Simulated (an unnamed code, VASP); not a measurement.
# Cross-check of SiC62 between VASP and the unnamed code

Wanted: the spread between two codes on one cell, functional and k mesh. The cell is taken from a series of runs on this material, whose earlier steps may have relaxed, scaled, displaced or heated it; both programs get it as it stands.

Program: the unnamed code. Level of theory: plane waves, with VASP 6.6.1 beside it; HSE06. Results are calculated unless marked as measured.

In doubt: the hybrid run may have settled on a false gap or state (step 2), so the values of those runs are not to be relied on; a hybrid run on one k-point (step 2), which bears on gaps, levels and energies.

### 1. The starting structure

The cell holds 63 atoms: 62 C and 1 Si. Its edges and angles: a = 7.143 Å, b = 7.143 Å, c = 7.143 Å, α = 90.0°, β = 90.0°, γ = 90.0°. It derives from C (C (Fd-3m)). Nearest the centre at fractional (0.312, 0.312, 0.312): Si63 at 0.00 Å, C4 at 1.96 Å, C6 at 1.96 Å, C5 at 1.96 Å, C40 at 1.96 Å, C47 at 1.96 Å, C25 at 1.96 Å, C15 at 2.69 Å. The cell carries charge −1.

### 2. The unnamed code: single point, HSE06

The unnamed code runs on its default PAW (the set named soft_2) files.

A single point takes one fixed geometry, so differences don't come from the geometry; what else differs is listed under the comparison.

File input.yaml:

```yaml
crystal:
  lattice:
    - [7.14316351, 0.0, 0.0]
    - [0.0, 7.14316351, 0.0]
    - [0.0, 0.0, 7.14316351]
  atoms:
    - { symbol: C, position: [0.004048361, 0.004048361, 0.254122673] }
    - { symbol: C, position: [0.004048361, 0.254122673, 0.004048361] }
    - { symbol: C, position: [0.254122673, 0.004048361, 0.004048361] }
    - { symbol: C, position: [0.126023869, 0.126023869, 0.390519952] }
    - { symbol: C, position: [0.126023869, 0.390519952, 0.126023869] }
    - { symbol: C, position: [0.390519952, 0.126023869, 0.126023869] }
    - { symbol: Si, position: [0.312503727, 0.312503727, 0.312503727] }
    - { symbol: C, position: [0.000332856, 0.000332856, 0.752298058] }
    - { symbol: C, position: [-0.004050132, 0.247260352, 0.504874517] }
    - { symbol: C, position: [0.247260352, -0.004050132, 0.504874517] }
    - { symbol: C, position: [0.249482777, 0.249482777, 0.749985263] }
    - { symbol: C, position: [0.12812881, 0.12812881, 0.879385779] }
    - { symbol: C, position: [0.120128109, 0.377742166, 0.62905299] }
    - { symbol: C, position: [0.377742166, 0.120128109, 0.62905299] }
    - { symbol: C, position: [0.375519985, 0.375519985, 0.875017673] }
    - { symbol: C, position: [-0.004050132, 0.504874517, 0.247260352] }
    - { symbol: C, position: [0.000332856, 0.752298058, 0.000332856] }
    - { symbol: C, position: [0.247260352, 0.504874517, -0.004050132] }
    - { symbol: C, position: [0.249482777, 0.749985263, 0.249482777] }
    - { symbol: C, position: [0.120128109, 0.62905299, 0.377742166] }
    - { symbol: C, position: [0.12812881, 0.879385779, 0.12812881] }
    - { symbol: C, position: [0.377742166, 0.62905299, 0.120128109] }
    - { symbol: C, position: [0.375519985, 0.875017673, 0.375519985] }
    - { symbol: C, position: [-0.003468453, 0.499663754, 0.751001836] }
    - { symbol: C, position: [-0.003468453, 0.751001836, 0.499663754] }
    - { symbol: C, position: [0.234483041, 0.498978694, 0.498978694] }
    - { symbol: C, position: [0.248934791, 0.749003062, 0.749003062] }
    - { symbol: C, position: [0.125339099, 0.62847131, 0.874000959] }
    - { symbol: C, position: [0.125339099, 0.874000959, 0.62847131] }
    - { symbol: C, position: [0.370880222, 0.620954686, 0.620954686] }
    - { symbol: C, position: [0.376067949, 0.875999803, 0.875999803] }
    - { symbol: C, position: [0.504874517, -0.004050132, 0.247260352] }
    - { symbol: C, position: [0.504874517, 0.247260352, -0.004050132] }
    - { symbol: C, position: [0.752298058, 0.000332856, 0.000332856] }
    - { symbol: C, position: [0.749985263, 0.249482777, 0.249482777] }
    - { symbol: C, position: [0.62905299, 0.120128109, 0.377742166] }
    - { symbol: C, position: [0.62905299, 0.377742166, 0.120128109] }
    - { symbol: C, position: [0.879385779, 0.12812881, 0.12812881] }
    - { symbol: C, position: [0.875017673, 0.375519985, 0.375519985] }
    - { symbol: C, position: [0.499663754, -0.003468453, 0.751001836] }
    - { symbol: C, position: [0.498978694, 0.234483041, 0.498978694] }
    - { symbol: C, position: [0.751001836, -0.003468453, 0.499663754] }
    - { symbol: C, position: [0.749003062, 0.248934791, 0.749003062] }
    - { symbol: C, position: [0.62847131, 0.125339099, 0.874000959] }
    - { symbol: C, position: [0.620954686, 0.370880222, 0.620954686] }
    - { symbol: C, position: [0.874000959, 0.125339099, 0.62847131] }
    - { symbol: C, position: [0.875999803, 0.376067949, 0.875999803] }
    - { symbol: C, position: [0.498978694, 0.498978694, 0.234483041] }
    - { symbol: C, position: [0.499663754, 0.751001836, -0.003468453] }
    - { symbol: C, position: [0.751001836, 0.499663754, -0.003468453] }
    - { symbol: C, position: [0.749003062, 0.749003062, 0.248934791] }
    - { symbol: C, position: [0.620954686, 0.620954686, 0.370880222] }
    - { symbol: C, position: [0.62847131, 0.874000959, 0.125339099] }
    - { symbol: C, position: [0.874000959, 0.62847131, 0.125339099] }
    - { symbol: C, position: [0.875999803, 0.875999803, 0.376067949] }
    - { symbol: C, position: [0.496874002, 0.496874002, 0.745617108] }
    - { symbol: C, position: [0.496874002, 0.745617108, 0.496874002] }
    - { symbol: C, position: [0.745617108, 0.496874002, 0.496874002] }
    - { symbol: C, position: [0.748591137, 0.748591137, 0.748591137] }
    - { symbol: C, position: [0.624669974, 0.624669974, 0.872704768] }
    - { symbol: C, position: [0.624669974, 0.872704768, 0.624669974] }
    - { symbol: C, position: [0.872704768, 0.624669974, 0.624669974] }
    - { symbol: C, position: [0.876411759, 0.876411759, 0.876411759] }
total_charge: -1
basis:
  ecutwfc: 420
  xc_grid: 2
hamiltonian:
  xc: hse06
kpoints:
  mp_grid: { grid: [1, 1, 1] }
magnetization:
  spin_polarized: true
  initial_magnetization: 1
  spin_locking: { lock_magnetization: hard }
scf:
  occupations: { method: fermi_dirac, width: 0.01 }
  max_iter: 120
  n_extra_bands: 20
  lower_state_search: "off"
output:
  forces: true
checkpoint:
  read: "../ground.run"
  write: "../ground_at_excited.run"
  compress: false
  write_wavefunctions: true
  write_every: 100000
```

Launch:

```sh
$ dft run input.yaml --threads 2 --pin off --max-ram 3768MiB --backend cpu --events-out ev --progress --plain --runs-dir out
```

The program printed:

```text
Warning: the atoms were moved onto the symmetric positions of the space group found under crystal.symmetry.tolerance 1.0e-5 (fractional; no operation is sought that the atoms, as they stand in a round, miss by more than twice it, and no atom is moved by as much as it), and the run uses the moved positions. Before a round's move an operation carried an atom to 5.66e-5 Å from where it should land, the largest such dist [...]
[...]
Free energy (F): -16165.641809 eV
Frozen-core exchange: fock
Harris-Foulkes:  -16165.641809 eV  (|F-HF|=3.64e-12)
Internal energy: -16165.627946 eV  (E = F + TS)
E sigma→0 (E₀):  -16165.634877 eV
Entropy (-TS):   -0.013863 eV (-0.220 meV/atom)
Fermi energy:    14.014153 (↑ 15.779679, ↓ 14.014153) eV
--- Per-component energies (eV) ---
  E_band       = 741.568229
  E_kinetic    = 5800.463837
  E_local      = -3943.191431  (includes V_loc(G=0)·N_el)
  E_nonlocal   = 1647.862588
  E_hartree    = 915.690059
  E_xc         = -2503.281154
  E_vxc        = -3059.469467  (∫ρ·V_xc dr)
  E_exx        = -576.169386  (= α·E_x^exact, valence–valence)
  E_paw        = -6677.902225  (= ΣΔE_a)
  E_vpaw       = -383.137444  (= ΣTr[D̂ρ^β])
  E_aug_tail   = 0.000542  (compensation charges beyond the density's cutoff)
  E_ewald      = -10827.974126
  E_core_change = -1.126648  (= ΣΔE_core)
  E_smearing   = -0.013863  (= −TS)
  E_closure    = -0.000000  (closes the sum)
  E_deformation_potential = -21.497417  (in the stress; not in F)
  Σ components = -16165.641809   (vs F -16165.641809, Δ=0.00e0)
--- Forces (eV/Å), atoms counted from 1 ---
  atom   1  C      0.37953372     0.37953372    -0.02738440
  atom   2  C      0.37953372    -0.02738440     0.37953372
  atom   3  C     -0.02738440     0.37953372     0.37953372
  atom   4  C     -0.57243856    -0.57243856    -0.10996424
  atom   5  C     -0.57243856    -0.10996424    -0.57243856
  atom   6  C     -0.10996424    -0.57243856    -0.57243856
  atom   7  Si    -0.00000000     0.00000000    -0.00000000
  atom   8  C      0.36801672     0.36801672     0.41280102
  atom   9  C      0.46258984     0.86882070     0.37422866
  atom  10  C      0.86882070     0.46258984     0.37422866
  atom  11  C      0.50332815     0.50332815     0.47668594
  atom  12  C     -0.35838516    -0.35838516    -0.37496303
  atom  13  C     -0.37422866    -0.86882070    -0.46258984
  atom  14  C     -0.86882070    -0.37422866    -0.46258984
  atom  15  C     -0.50332815    -0.50332815    -0.47668594
  atom  16  C      0.46258984     0.37422866     0.86882070
  atom  17  C      0.36801672     0.41280102     0.36801672
  atom  18  C      0.86882070     0.37422866     0.46258984
  atom  19  C      0.50332815     0.47668594     0.50332815
  atom  20  C     -0.37422866    -0.46258984    -0.86882070
  atom  21  C     -0.35838516    -0.37496303    -0.35838516
  atom  22  C     -0.86882070    -0.46258984    -0.37422866
  atom  23  C     -0.50332815    -0.47668594    -0.50332815
  atom  24  C      0.41276505     0.68687340     0.37406784
[...]
atom  56  C      0.35838516     0.35838516     0.37496303
  atom  57  C      0.35838516     0.37496303     0.35838516
  atom  58  C      0.37496303     0.35838516     0.35838516
  atom  59  C      0.37467932     0.37467932     0.37467932
  atom  60  C     -0.36801672    -0.36801672    -0.41280102
  atom  61  C     -0.36801672    -0.41280102    -0.36801672
  atom  62  C     -0.41280102    -0.36801672    -0.36801672
  atom  63  C     -0.37467932    -0.37467932    -0.37467932
  max |Σ_I F_I| component: 1.11e-16 eV/Å
--- Band table (eV) ---
  k-point 0 ↑: bands = ["-10.8745", "-8.5517", "-8.5517", "-8.5116", "-8.5116", "-8.2199", "-7.9955", "-6.2970", "-6.1913", "-6.1913", "-6.1772", "-6.1772", "-6.1273", "-6.1273", "-6.0396", "-5.8953", "-5.8953", "-5.6629", "-5.4044", "-4.6678", "-4.6678", "-4.4431", "-3.3525", "-1.9919", "-1.9607", "-1.9607", "-1.7984", "-1.5872", "-1.5872", "-1.5763", "-1.3524", "-1.3524", "-1.2330", "-0.9725", "-0.7441", "-0.7441", [...]
  k-point 0 ↓: bands = ["-10.8535", "-8.5226", "-8.5226", "-8.4933", "-8.4933", "-8.2039", "-7.9678", "-6.2711", "-6.1580", "-6.1580", "-6.1542", "-6.1542", "-6.1108", "-6.1108", "-6.0263", "-5.8630", "-5.8630", "-5.6352", "-5.3724", "-4.6332", "-4.6332", "-4.3835", "-3.2782", "-1.9735", "-1.9326", "-1.9326", "-1.7897", "-1.5532", "-1.5532", "-1.5525", "-1.3328", "-1.3328", "-1.2110", "-0.9351", "-0.7148", "-0.7148", [...]
  guard bands above this table: 14 of the run's 147 bands. The solve was not asked for them (output.publish_guard_bands: true or output.eigenvalues: true publishes all)
```

The job ended after 2.8 min (2 threads of Arm Neoverse N1, shared host; peak memory 0.96 GiB).

### 3. VASP: single point, HSE06

The same cell, functional, mesh and smearing now go to VASP, with its own data sets.

Lines of VASP's logs that name or quote its potential files are left out.

The run reads the wave functions of an earlier VASP run, which isn't shown here.

File INCAR:

```
SYSTEM = SiC62
PREC = Accurate
ENCUT = 520
EDIFF = 1E-06
NELM = 100
ISMEAR = -1
SIGMA = 0.01
LREAL = Auto
ALGO = Normal
LHFCALC = .TRUE.
AEXX = 0.25
GGA = PE
HFSCREEN = 0.208
LASPH = .TRUE.
NELECT = 253
NBANDS = 170
ISPIN = 2
MAGMOM = 0 0 0 0.06 0.06 0.06 0 0 0 0 0 0 0 0 0 0 0 0 0 0 0 0 0.01 0.01 0.06 0.01 0.01 0.01 0 0.01 0 0 0 0 0 0 0 0 0.01 0.06 0.01 0.01 0.01 0 0.01 0.01 0.06 0.01 0.01 0.01 0 0.01 0.01 0.01 0 0 0 0 0 0 0 0 0.01
PRECFOCK = Fast
LORBIT = 11
LWAVE = .FALSE.
LCHARG = .FALSE.
ISIF = 2
NUPDOWN = 1
```

File POSCAR:

```
SiC62
1.0
    7.1431635103      0.0000000000      0.0000000000
    0.0000000000      7.1431635103      0.0000000000
    0.0000000000      0.0000000000      7.1431635103
C Si
62 1
Direct
    0.0040483607      0.0040483607      0.2541226731
    0.0040483607      0.2541226731      0.0040483607
    0.2541226731      0.0040483607      0.0040483607
    0.1260238688      0.1260238688      0.3905199521
    0.1260238688      0.3905199521      0.1260238688
    0.3905199521      0.1260238688      0.1260238688
    0.0003328562      0.0003328562      0.7522980584
    0.9959498681      0.2472603515      0.5048745173
    0.2472603515      0.9959498681      0.5048745173
    0.2494827766      0.2494827766      0.7499852630
    0.1281288099      0.1281288099      0.8793857792
    0.1201281087      0.3777421655      0.6290529897
    0.3777421655      0.1201281087      0.6290529897
    0.3755199847      0.3755199847      0.8750176730
    0.9959498681      0.5048745173      0.2472603515
    0.0003328562      0.7522980584      0.0003328562
    0.2472603515      0.5048745173      0.9959498681
    0.2494827766      0.7499852630      0.2494827766
    0.1201281087      0.6290529897      0.3777421655
    0.1281288099      0.8793857792      0.1281288099
    0.3777421655      0.6290529897      0.1201281087
    0.3755199847      0.8750176730      0.3755199847
    0.9965315474      0.4996637536      0.7510018362
    0.9965315474      0.7510018362      0.4996637536
    0.2344830411      0.4989786940      0.4989786940
    0.2489347907      0.7490030625      0.7490030625
    0.1253390990      0.6284713105      0.8740009591
    0.1253390990      0.8740009591      0.6284713105
    0.3708802222      0.6209546859      0.6209546859
    0.3760679489      0.8759998025      0.8759998025
    0.5048745173      0.9959498681      0.2472603515
    0.5048745173      0.2472603515      0.9959498681
    0.7522980584      0.0003328562      0.0003328562
    0.7499852630      0.2494827766      0.2494827766
    0.6290529897      0.1201281087      0.3777421655
    0.6290529897      0.3777421655      0.1201281087
    0.8793857792      0.1281288099      0.1281288099
    0.8750176730      0.3755199847      0.3755199847
    0.4996637536      0.9965315474      0.7510018362
    0.4989786940      0.2344830411      0.4989786940
    0.7510018362      0.9965315474      0.4996637536
    0.7490030625      0.2489347907      0.7490030625
    0.6284713105      0.1253390990      0.8740009591
    0.6209546859      0.3708802222      0.6209546859
    0.8740009591      0.1253390990      0.6284713105
    0.8759998025      0.3760679489      0.8759998025
    0.4989786940      0.4989786940      0.2344830411
    0.4996637536      0.7510018362      0.9965315474
    0.7510018362      0.4996637536      0.9965315474
    0.7490030625      0.7490030625      0.2489347907
    0.6209546859      0.6209546859      0.3708802222
    0.6284713105      0.8740009591      0.1253390990
    0.8740009591      0.6284713105      0.1253390990
    0.8759998025      0.8759998025      0.3760679489
    0.4968740022      0.4968740022      0.7456171081
    0.4968740022      0.7456171081      0.4968740022
    0.7456171081      0.4968740022      0.4968740022
    0.7485911375      0.7485911375      0.7485911375
    0.6246699737      0.6246699737      0.8727047683
    0.6246699737      0.8727047683      0.6246699737
    0.8727047683      0.6246699737      0.6246699737
    0.8764117593      0.8764117593      0.8764117593
    0.3125037275      0.3125037275      0.3125037275
```

File KPOINTS:

```
Automatic mesh
0
Gamma
1 1 1
0 0 0
```

PAW data sets: C and Si (PBE family, release 64).

Launch:

```sh
$ export OMP_NUM_THREADS=3
$ mpirun -np 1 vasp_gam
```

The program printed:

```text
[banner, memory and clock lines left out]
running    1 mpi-ranks, on    1 nodes
[...]
Offloading initialized ...    1 GPUs detected
[...]
LDA part: xc-table for (Slater+PW92), standard interpolation
 found WAVECAR, reading the header
 POSCAR, INCAR and KPOINTS ok, starting setup
[...]
reading WAVECAR
 the WAVECAR file was read successfully
 initial charge from wavefunction
 entering main loop
       N       E                     dE             d eps       ncg     rms          rms(c)
DAV:   1    -0.638584987267E+03   -0.63858E+03   -0.84615E+00   704   0.771E+00    0.511E+00
DAV:   2    -0.638605297203E+03   -0.20310E-01   -0.12695E-01   784   0.843E-01    0.308E+00
DAV:   3    -0.638587132241E+03    0.18165E-01   -0.14125E-02   784   0.296E-01    0.174E+00
DAV:   4    -0.638600350894E+03   -0.13219E-01   -0.55517E-03   776   0.198E-01    0.164E+00
[...]
DAV:  57    -0.638732074395E+03   -0.10289E-05   -0.80006E-06   550   0.372E-03    0.493E-03
DAV:  58    -0.638732075408E+03   -0.10123E-05   -0.78233E-06   542   0.366E-03    0.490E-03
DAV:  59    -0.638732076404E+03   -0.99588E-06   -0.77396E-06   540   0.366E-03
   1 F= -.63873208E+03 E0= -.63873208E+03  d E =-.121853E-11  mag=     1.0000
```

Parts of OUTCAR (step 3):

```text
  FREE ENERGIE OF THE ION-ELECTRON SYSTEM (eV)
  ---------------------------------------------------
  free  energy   TOTEN  =      -638.7320764036 eV

  energy  without entropy=     -638.7320764036  energy(sigma->0) =     -638.73207640

 magnetization (x)
# of ion       s       p       d       tot
------------------------------------------
    1       -0.001   0.001   0.000   0.001
    2       -0.001   0.001   0.000   0.001
    3       -0.001   0.001   0.000   0.001
    4        0.008   0.065   0.000   0.073
    5        0.008   0.065   0.000   0.073
    6        0.008   0.065   0.000   0.073
    7       -0.000   0.002   0.000   0.002
    8       -0.000   0.005   0.000   0.005
    9       -0.000   0.005   0.000   0.005
   10       -0.000   0.002   0.000   0.002
   11        0.000   0.003   0.000   0.003
   12       -0.000   0.005   0.000   0.005
   13       -0.000   0.005   0.000   0.005
[...]
--------------------------------------------------
tot          0.044   0.650   0.000   0.695

[... 1 further part left out ...]
```

The run ends at a pressure of 2.58 GPa, with forces up to 1.1 eV/Å.

### 4. Comparison

Known differences besides the potentials themselves: exact exchange at q = 0 is treated differently, which shows on coarse meshes; VASP keeps PBE cores, the unnamed code makes them for the functional; the cutoff is 420 eV in the unnamed code and 520 eV in VASP (PREC = Accurate, projectors in real space); VASP takes a coarser grid for exact exchange (PRECFOCK = Fast); site moments are counted in spheres of each program's own size. Total energies have different zeros and are not compared.

Both answers:

```
                             quantity  unnamed  VASP  difference
total moment, fixed by the input (μB)    1.00  1.00        0.00
                    moment on C4 (μB)    0.06  0.07       -0.02
                    moment on C5 (μB)    0.06  0.07       -0.02
                    moment on C6 (μB)    0.06  0.07       -0.02
                   moment on C25 (μB)    0.06  0.07       -0.02
                   moment on C47 (μB)    0.06  0.07       -0.02
                   moment on C40 (μB)    0.06  0.07       -0.02
```

Forces on 10 of the 63 atoms, those with the largest forces and the largest differences (eV/Å; atoms numbered as in POSCAR):

```
atom         unnamed x, y, z            VASP x, y, z
  C4  -0.572, -0.572, -0.110  -0.545, -0.545, -0.141
  C5  -0.572, -0.110, -0.572  -0.545, -0.141, -0.545
  C6  -0.110, -0.572, -0.572  -0.141, -0.545, -0.545
  C8     0.463, 0.869, 0.374     0.450, 0.882, 0.376
  C9     0.869, 0.463, 0.374     0.882, 0.450, 0.376
 C12  -0.374, -0.869, -0.463  -0.376, -0.882, -0.450
 C13  -0.869, -0.374, -0.463  -0.882, -0.376, -0.450
 C15     0.463, 0.374, 0.869     0.450, 0.376, 0.882
 C19  -0.374, -0.463, -0.869  -0.376, -0.450, -0.882
 C21  -0.869, -0.463, -0.374  -0.882, -0.450, -0.376
```

The forces differ by 11 meV/Å r.m.s., which is 2.3 % of the r.m.s. force of 0.462 eV/Å (both taken over all components). The cell carries a charge of -1 e against a uniform background, so its pressure also hangs on how the neutralising background is counted, and in a defect's cell a gap may be the spacing between its levels.

### 5. Outcome

```json
{"r.m.s. force difference (single point, HSE06)": "2.3 % of the r.m.s. force"}
```

What this shows: The r.m.s. force difference is 2.3 % of the r.m.s. force (single point, HSE06), within the 3 % picked in this series as the mark of a large difference. How closely two codes agree says nothing of how well the functional describes the real material.

[Lines on the potential files, build, host, timing and source positions are cut from VASP's logs without a mark.]

[Logs are printed without paths, hosts, clocks, repeated set-up lines and the standing remarks that a program may print on its own settings, such as how far it seeks lower states.]

[Hosts, paths, dates, database ids (printed as entryN), source tags and the programs' standing remarks are cut or masked in the printed files.]

[VASP runs that did not converge can be left out without a line of their own.]
